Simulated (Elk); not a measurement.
EuSe: Fourier components of the all-electron density

```
CELL_PARAMETERS angstrom
0.00000 3.06437 3.06437
3.06437 0.00000 3.06437
3.06437 3.06437 0.00000
ATOMIC_POSITIONS crystal
Eu 0.00000 0.00000 0.00000
Se 0.50000 0.50000 0.50000
```

Atoms are numbered in the order listed.

Structure from Materials Project entry mp-21009 (possibly hypothetical), not relaxed further.

Where the f shell is localised, expect the real compound to differ from this run without U.

Runs of this kind can end on a higher state of the open shell or of the magnetic order, so this needn't be the ground state of the method.

No spin–orbit coupling, which matters for the heavy atoms here.

Method: DFT, PBE, all-electron APW+lo, Dirac cores, scalar-relativistic bands (Elk 11.2.3 with local patches).

Sampling and basis: a Γ-centred 8×8×8 k mesh, Fermi–Dirac smearing of 0.0544 eV, R·Kmax = 8 on the mean sphere radius, lmax = 10, spin-polarised from start moments Eu1 up, ending with a cell moment of 7.00 μB; no run of a second program bears this one out, and levels, gaps and moments can depend on Elk's basis and start.

|F| is in electrons for the cell listed above (2 atoms), for atoms at rest (no thermal factor, no anomalous dispersion); h k l refer to that cell's reciprocal vectors, one member of each set of equal d and |F|.

```tsv
h k l	count	d (Å)	sin θ/λ (1/Å)	F modulus (e)
0 1 0	8	3.5384	0.141	26.00
0 1 1	6	3.0644	0.163	83.03
2 1 1	12	2.1668	0.231	75.26
0 1 2	24	1.8479	0.271	22.78
2 0 0	8	1.7692	0.283	69.87
0 2 2	6	1.5322	0.326	65.85
1 -2 0	24	1.4060	0.356	?
1 2 3	24	1.3704	0.365	?
2 3 3	24	1.2510	0.400	59.61
3 1 3	24	1.1795	0.424	18.51
0 3 0	8	1.1795	0.424	18.50
2 2 4	12	1.0834	0.462	?
2 -2 -1	48	1.0359	0.483	17.35
3 -1 0	24	1.0215	0.489	53.05
3 3 0	6	1.0215	0.489	53.06
3 4 1	24	0.9690	0.516	51.29
4 3 4	24	0.9346	0.535	16.51
0 2 4	24	0.9239	0.541	49.67
4 0 0	8	0.8846	0.565	48.18
5 2 2	24	0.8582	0.583	15.84
```

Problem. Fill in the row 1 -2 0.

Solution. |F| = 20.19 e.

Problem. Fill in the row 2 2 4.

Solution. |F| = 54.99 e.

Problem. Fill in the row 1 2 3.

Solution. |F| = 62.45 e.

Problem. What is F(000)?

Solution. The number of electrons in the cell, 97.

Run time: the Elk run behind this (2 atoms in its input) needed 2.2 min on one thread (processor not recorded).
